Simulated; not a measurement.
Crystal: FeAgO2.

```xyz
4
Lattice="1.5195 0.8773 6.1967 -1.5195 0.8773 6.1967 0.0000 -1.7546 6.1967" Properties=species:S:1:pos:R:3 pbc="T T T"
Ag    0.0000    0.0000    0.0000
Fe    0.0000    0.0000    9.2950
O     0.0000    0.0000   16.5228
O     0.0000    0.0000    2.0672
```

* Program: an electronic-structure code
* Task: single point
* Functional: PBE
* Potentials or basis: built-in PAW
* Cutoff: 420 eV (not typed: the program's choice for these potentials)
* k mesh: 10 × 10 × 10
* Occupations: fermi-dirac, width 0.05 eV
* Spin: collinear spin, ferromagnetic start
* Starting moments: [0.0, 3.0, 0.0, 0.0] μB

On this cell: pressure 3.8 GPa; largest force 0.025 eV/Å; net moment 4.69 μB per cell; site moments Ag +0.05; Fe +3.66; O +0.29 μB; band gap on the k mesh none (metal or under the smearing width).

The same run follows on a disturbed copy (atoms moved at random, drawn with an rms of 0.05 Å):

```xyz
4
Lattice="1.5195 0.8773 6.1967 -1.5195 0.8773 6.1967 0.0000 -1.7546 6.1967" Properties=species:S:1:pos:R:3 pbc="T T T"
Ag    0.0450   -0.0432    0.0096
Fe    0.0552    0.0062    9.2671
O    -0.0281    0.0071   16.5144
O     0.0086    0.0492    2.1024
```

Q: What does the disturbed cell give?

A: The energy (extrapolated to zero smearing) moves by +10.7 meV/atom; pressure 4.1 GPa; largest force 0.700 eV/Å; net moment 4.55 μB per cell; site moments Ag +0.04; Fe +3.53; O +0.26 μB; band gap on the k mesh none (metal or under the smearing width).

Forces in eV/Å, atoms in the order of the input:
```
Ag  -0.078  0.108 -0.093
Fe  -0.311  0.180  0.572
O    0.217 -0.127  0.181
O    0.173 -0.161 -0.659
```

Stress tensor (GPa, compression positive):
```
3.62 0.53 0.14
0.53 3.30 0.00
0.14 0.00 5.30
```

Caveats: a cell with one magnetic atom can't hold antiferromagnetic order, which such compounds often take; semilocal functionals often make such compounds metallic where correlation or magnetic order opens a gap, which also shifts bond lengths.

Run times: of two timed runs behind this (PBE single point; inputs of 4 atoms), the shorter took 59 s of wall time and the longer 5.4 min, on one thread of Intel Xeon at 2.3 GHz. Launch command: `dft run input.yaml --threads 1 --pin off --max-ram 3584MiB --backend cpu --events-out ev --progress --plain --runs-dir out`. The hosts were shared, and the program was a development build.
